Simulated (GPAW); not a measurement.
Zr in GPAW: convergence with k mesh

Input of the first run (k mesh 2 × 2 × 2); the others differ in this setting and in those tied to it:

File run.py:

```python
from ase.dft.bandgap import bandgap
from ase.io import read, write
from ase.units import GPa
from gpaw import GPAW, PW

atoms = read('Zr.xyz')

calc = GPAW(mode=PW(600),
            xc='PBE',
            kpts={'size': (2, 2, 2), 'gamma': True},
            occupations={'name': 'fermi-dirac', 'width': 0.05},
            nbands=14,
            convergence={'density': 1e-05, 'energy': 1e-05},
            maxiter=100,
            txt='gpaw.txt')
atoms.calc = calc
energy = atoms.get_potential_energy()
forces = atoms.get_forces()
stress = atoms.get_stress()
calc.write('gs.gpw')
write('result.traj', atoms)
print(f'Energy: {energy:.6f} eV')
print('Forces (eV/A):')
print(forces.round(4))
print('Stress (GPa):', (stress / GPa).round(3))
print('Fermi level:', round(calc.get_fermi_level(), 4), 'eV')
print(f'Gap: {bandgap(calc)[0]:.4f} eV, direct: {bandgap(calc, direct=True)[0]:.4f} eV')
```

The input Zr.xyz:

```xyz
1
Lattice="-1.8100000000 1.8100000000 1.8100000000 1.8100000000 -1.8100000000 1.8100000000 1.8100000000 1.8100000000 -1.8100000000" Properties=species:S:1:pos:R:3 pbc="T T T"
Zr     0.0000000000      0.0000000000      0.0000000000
```

Potentials or basis: GPAW PAW data sets (gpaw-data 1.2.1), pw.

Launch:

```bash
$ OMP_NUM_THREADS=1 python run.py
```

This isn't the form of Zr at room conditions, which is hcp.

Hardware: 1 thread of Arm Neoverse V1, with other jobs on the host.

| k mesh | energy less the tightest run, at zero smearing (meV/atom) | pressure (GPa) | SCF cycles | CPU time (s) | peak memory (GiB) |
| --- | --- | --- | --- | --- | --- |
| 2 × 2 × 2 | -1508.63 | -32.16 | 8 | 2.4 | 0.12 |
| 3 × 3 × 3 | 8.21 | -3.54 | 8 | 2.6 | 0.12 |
| 4 × 4 × 4 | -5.26 | -2.29 | 8 | 3.4 | 0.13 |
| 5 × 5 × 5 | -54.08 | -4.02 | 8 | 3.7 | 0.13 |
| 7 × 7 × 7 | 51.54 | -2.31 | 8 | 5.6 | 0.13 |
| 8 × 8 × 8 | 3.73 | -3.01 | 8 | 7.2 | 0.13 |
| 9 × 9 × 9 | 3.26 | -3.76 | 8 | 8.4 | 0.13 |
| 11 × 11 × 11 | 1.74 | -3.35 | 8 | 12 | 0.14 |
| 14 × 14 × 14 | 0.00 | -3.46 | 8 | 21 | 0.15 |

Not settled before the last step: the energy (to 1 meV/atom), the pressure (to 0.1 GPa). Meshes of other sizes hit other points, so gaps and Fermi surfaces needn't settle smoothly. The tightest run that finished is the yardstick and may itself not be fully converged.
